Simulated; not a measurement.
A 5-atom cell of Ag2PdO2 started from a crystallographic database, relaxed with r2SCAN+rVV10 in a PAW code. The symmetry is Immm (No. 71, orthorhombic); conventional cell a = 2.991 Å, b = 4.546 Å, c = 9.824 Å, 13.35 Å³ an atom. Around Ag lie 4 O at 2.27–2.60 Å; around Pd lie 4 O at 2.04 Å; around O lie 2 Pd at 2.04 Å and 4 Ag at 2.27–2.60 Å.

The axes x, y and z are those of this cell:
```
Ag Pd O
1.0
    -1.49526    2.27277    4.91197
     1.49526   -2.27277    4.91197
     1.49526    2.27277   -4.91197
Ag Pd O
2 1 2
Direct
  0.35773 0.35773 0.00000
  0.64227 0.64227 0.00000
  0.00000 0.00000 0.00000
  0.85865 0.35865 0.50000
  0.14135 0.64135 0.50000
```

Unstrained: r2SCAN gives an indirect gap of 0.302 eV, from W to Γ; the least direct gap is 1.158 eV at Γ. The lowest empty level at k = (3/8, -0.378, -3/8) lies only 35 meV higher, so the place of the conduction bottom isn't settled. With HSE06 the valence top lies at W and the conduction bottom at Γ, 1.161 eV higher; the smallest vertical gap, at Γ, is 2.277 eV. Meshes: r2SCAN 10×10×10, HSE06 6×6×6. Strains are changes of length per length. After each strain the atoms were relaxed again with r2SCAN+rVV10 in this cell and within any symmetry left, so distortions that break it or need a larger cell weren't tested; points keep the names that they have in the unstrained zone. Calculated for a static, non-magnetic cell.

**Question.** Apply isotropic +5.12 % on every length. How far does the gap move, against the unstrained cell?

**Answer.** r2SCAN: the gap goes from 0.302 to 0.103 eV (-0.199 eV); so small a gap is at the limit of these settings. HSE06: the gap goes from 1.161 to 0.954 eV (-0.207 eV).

**Question.** Estimate what isotropic -1.14 % on every length does to the gap.

**Answer.** r2SCAN: the gap goes from 0.302 to 0.329 eV (+0.027 eV); the edges go from W → Γ to W → (0.378, -0.378, -0.378). HSE06: the gap goes from 1.161 to 1.222 eV (+0.061 eV).

**Question.** Estimate what biaxial +0.46 % in x and y, z held does to the gap.

**Answer.** r2SCAN: the gap goes from 0.302 to 0.293 eV (-0.009 eV). HSE06: the gap goes from 1.161 to 1.152 eV (-0.009 eV).

Spin-orbit coupling is left out.

Where an edge lies off the special points, it is a point of the mesh or the k point where a search put PBE's edge or least direct gap, reused for the other functionals, whose own edges may lie a little apart.

Coordinates of k points refer to the reciprocal vectors of the primitive cell of the runs.

Wall times with 5 atoms in the input: r2SCAN single point (4 runs), 18 to 24 s each; HSE06 single point (4 runs), 3 to 3.6 min each. They ran on 4 threads of Arm Neoverse V1. Launch command: `dft run input.yaml --threads 4 --pin off --max-ram 4608MiB --backend cpu --events-out ev --progress --plain --runs-dir out`. The times give a sense of scale, and aren't a controlled comparison. The hosts were shared with other jobs. The program was a development build.
